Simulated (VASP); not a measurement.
A run of VASP 6.6.1 is set up as follows.

INCAR

```
PREC = Accurate
ENCUT = 600
EDIFF = 1E-6
ISMEAR = -1
SIGMA = 0.05
LREAL = False
LASPH = True
NELM = 60
ALGO = Normal
ISIF = 3
LWAVE = False
LCHARG = False
GGA = PS
IVDW = 11
IBRION = 2
NSW = 60
EDIFFG = -0.02
```

File KPOINTS:

```
regular mesh
0
Gamma
  7 7 7
```

The input POSCAR:

```
AgI
1.0
    0.0000000000      3.2365000000      3.2365000000
    3.2365000000      0.0000000000      3.2365000000
    3.2365000000      3.2365000000      0.0000000000
I Ag
1 1
Direct
    0.7500000000      0.7500000000      0.7500000000
    0.0000000000      0.0000000000      0.0000000000
```

Potentials or basis: VASP PAW PBE potentials, release 64 (I, Ag).

Run with:

```console
$ cat potpaw_PBE.64/I/POTCAR potpaw_PBE.64/Ag/POTCAR > POTCAR
$ mpirun -np 1 vasp_std > vasp.out
```

Estimate the space group after relaxing (to 0.05 Å).

F-43m (No. 216).

Predict the band gap on the k mesh.

1.20 eV, direct.

Final structure:
```
I Ag
1.0
     0.00000    3.17785    3.17785
     3.17785    0.00000    3.17785
     3.17785    3.17785    0.00000
I Ag
1 1
Direct
  0.75000 0.75000 0.75000
  0.00000 0.00000 0.00000
```

Caveat: spin-orbit coupling is left out, which moves the levels of the heavy elements.

The PBEsol+D3 cell relaxation behind this (2 atoms in its input) took 21 s on one MPI rank of Intel Xeon 6975P-C (Granite Rapids). The host was shared with other jobs, which can slow a run.
